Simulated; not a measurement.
**Which functional gives which lattice for P$_{2}$W?**

Starting cell:

```yaml
crystal:
  lattice:
    - [4.24325, -1.58261, 0.00085]
    - [4.24325, 1.58261, 0.00085]
    - [-3.65421, 0.00000, 6.52191]
  atoms:
    - { symbol: P, position: [0.13822, 0.13822, 0.02474] }
    - { symbol: P, position: [0.86178, 0.86178, 0.97526] }
    - { symbol: P, position: [0.60094, 0.60094, 0.39940] }
    - { symbol: P, position: [0.39906, 0.39906, 0.60060] }
    - { symbol: W, position: [0.84206, 0.84206, 0.29341] }
    - { symbol: W, position: [0.15794, 0.15794, 0.70659] }
```

Plane waves and PAW, scalar-relativistic (no spin–orbit coupling), 8×8×4 k-mesh. No spin polarisation. In the setting of the table the starting cell (space group C2/m) has 4.529 × 4.529 × 7.476 Å, angles 117.2 / 117.2 / 40.9°. Each functional was followed to zero pressure with shape and atoms relaxed, then fitted over four more volumes within ±4 % of it.

(1) What cell, stiffness and gap does each give?

Answers

(1) 
```
   functional  V0 (Å³/atom)                                                   cell  B0 (GPa)  B′ from the pressures               gap on the mesh  cutoff (eV)
     PBE + D4         14.40  4.510 × 4.510 × 7.450 Å, angles 117.3 / 117.3 / 40.8°       202                    4.5  zero (metallic on this mesh)          420
BLYP + D3(BJ)         14.57  4.528 × 4.528 × 7.438 Å, angles 117.3 / 117.3 / 41.1°       190                    4.5  zero (metallic on this mesh)          420
```

The volumes span 1.1 %, from PBE + D4 to BLYP + D3(BJ); the larger cell is the softer one (190 against 202 GPa). Of 3 runs of this kind 1 is left out: 1 is in doubt (a loose fit, a gap or moment that comes and goes along the fit, no cell at zero pressure, a state that may not be the lowest or a known fault).

Points behind the fit for BLYP + D3(BJ):

| V (Å³/atom) | E − Emin (meV/atom) | P (GPa) |
| --- | --- | --- |
| 13.984 | 14.89 | 8.46 |
| 14.276 | 3.60 | 4.01 |
| 14.567 | 0.00 | -0.02 |
| 14.858 | 3.35 | -3.60 |
| 15.150 | 12.92 | -6.81 |

Run times: 12 of the runs behind this (inputs of 6 atoms) took 6.4 to 18 s of wall time each (median 15 s), on 4 threads of Arm Neoverse V1. Launch command: `dft run input.yaml --threads 4 --pin off --max-ram 8192MiB --backend cpu --events-out ev --progress --plain --runs-dir out`. The hosts were shared, so the times are rough. The program was a development build.
